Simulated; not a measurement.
# Mg2Ge: the effect of functional

Mg2Ge:

```xyz
3
Lattice="0.0000 3.2101 3.2101 3.2101 0.0000 3.2101 3.2101 3.2101 0.0000" Properties=species:S:1:pos:R:3 pbc="T T T"
Ge    0.0000    0.0000    0.0000
Mg    4.8152    4.8152    4.8152
Mg    1.6051    1.6051    1.6051
```

The cell isn't the ideal one: volume scaled by 1.02.

Alike in all runs:

| Quantity | Value |
| --- | --- |
| Program | unnamed code |
| Task | single point |
| Potentials or basis | built-in PAW |
| k mesh | 7 × 7 × 7 |
| Occupations | fermi-dirac, width 0.05 eV |
| Spin | no spin polarisation |

| functional | cutoff | gap on the mesh (eV) | pressure (GPa) |
| --- | --- | --- | --- |
| r2SCAN | 500 eV (not typed: the program's choice for these potentials) | ? | ? |
| LDA | 420 eV (not typed: the program's choice for these potentials) | 0.29 | -3.2 |
| PBEsol | 420 eV (not typed: the program's choice for these potentials) | 0.24 | -1.3 |

Task: What does the run with functional r2SCAN give?

Result: gap on the mesh 0.59 eV; pressure -1.3 GPa.

Caveats: odd divisions of the mesh miss points on the zone boundary, where band edges often lie, so the gap on the mesh can be too wide; the PAW data sets come from PBE, with cores solved anew for the run's functional, which leaves a small shift of forces and pressure.

A k mesh can miss the band edges.

Runs at the PBE level aren't shown here.

Wall-clock times with 3 atoms in the input: LDA single point, 1.4 s; PBEsol single point, 1.5 s; r2SCAN single point, 4.4 s. They ran on 2 threads of Arm Neoverse N1. Launch command: `dft run input.yaml --threads 2 --pin off --max-ram 5632MiB --backend cpu --events-out ev --progress --plain --runs-dir out`. The times give a sense of scale, and aren't a controlled comparison. The hosts were shared with other jobs. The program was a development build.
